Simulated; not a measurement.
## CuPd: the effect of functional

CuPd:

```
Pd Cu
1.0
     1.38114    0.79740    4.30170
    -1.38114    0.79740    4.30170
     0.00000   -1.59481    4.30170
Pd Cu
1 1
Direct
  0.50000 0.50000 0.50000
  0.00000 0.00000 0.00000
```

The cell comes from a database or a generator and needn't be the stable form of this composition.

The cell isn't the ideal one: volume scaled by 1.06.

Alike in all runs:

| Quantity | Value |
| --- | --- |
| Program | unnamed code |
| Task | single point |
| Potentials or basis | built-in PAW |
| k mesh | 11 × 11 × 11 |
| Occupations | fermi-dirac, width 0.05 eV |
| Spin | no spin polarisation |

```tsv
functional	cutoff	pressure (GPa)
LDA	420 eV (not typed: the program's choice for these potentials)	-17.4
PBEsol	420 eV (not typed: the program's choice for these potentials)	?
r2SCAN	500 eV (not typed: the program's choice for these potentials)	-9.1
```

**Question.** What does the run with functional PBEsol give?

**Answer.** Pressure -12.2 GPa.

Caveats: the PAW data sets come from PBE, with cores solved anew for the run's functional, which leaves a small shift of forces and pressure.

Runs at the PBE level aren't shown here.

Wall-clock times with 2 atoms in the input: PBEsol single point, 5.2 s; LDA single point, 5.3 s; r2SCAN single point, 10 s. They ran on one thread of Intel Xeon at 2.3 GHz. Each time covers all that its run computed. The hosts were shared with other jobs. The program was a development build.
